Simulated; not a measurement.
Runs of the program on Sr3SnO. Symmetry: Pm-3m, No. 221, cubic system. The conventional cell has a = 5.120 Å, b = 5.120 Å, c = 5.120 Å, α = 90.00°, β = 90.00°, γ = 90.00°. Sn (site symmetry m-3m) is surrounded by 12 Sr at 3.62 Å. Sr (site symmetry 4/mmm) has 2 O at 2.56 Å as nearest neighbours. O (site symmetry m-3m) is surrounded by 6 Sr at 2.56 Å.

```csv
task,level,spin,cell,k mesh,points for each segment of the path,pressure (GPa),relaxed volume (Å³/atom)
relaxation of cell and atoms,revPBE+D3(BJ),off,relaxed,5 × 5 × 5,-,0.0,26.66
band structure,LDA,off,as given,5 × 5 × 5,14,(a),-
relaxation of cell and atoms,PBE+D4,off,relaxed,5 × 5 × 5,-,0.0,26.99
relaxation of cell and atoms,PBE+D3(BJ),off,relaxed,5 × 5 × 5,-,0.0,(b)
band structure,LDA,"SOC, no magnetisation",as given,4 × 4 × 4,14,-2.8,-
```

Alike in all rows: potentials or basis built-in PAW; cutoff (eV) 420; smearing fermi-dirac 0.05 eV.

Problem. Estimate the missing entries.

Solution. (a) -2.7; (b) 26.67.

Caveats: the plane-wave basis is chosen anew once the cell has moved, so the energies of steps on either side of that aren't comparable (some runs); the PAW data sets come from PBE, with cores solved anew for the run's functional, which leaves a small shift of forces and pressure (some runs).

Timing: 5 timed runs behind this (inputs of 5 atoms) took 12 s to 2.5 min of wall time each (median 14 s), on 2 threads of Intel Xeon at 2.5 GHz (Skylake/Cascade Lake). Of these: revPBE+D3(BJ) cell relaxation, 12 s; LDA band structure with spin-orbit coupling, 2.5 min. The times give a sense of scale, and aren't a controlled comparison. The hosts were shared, and the program was a development build.
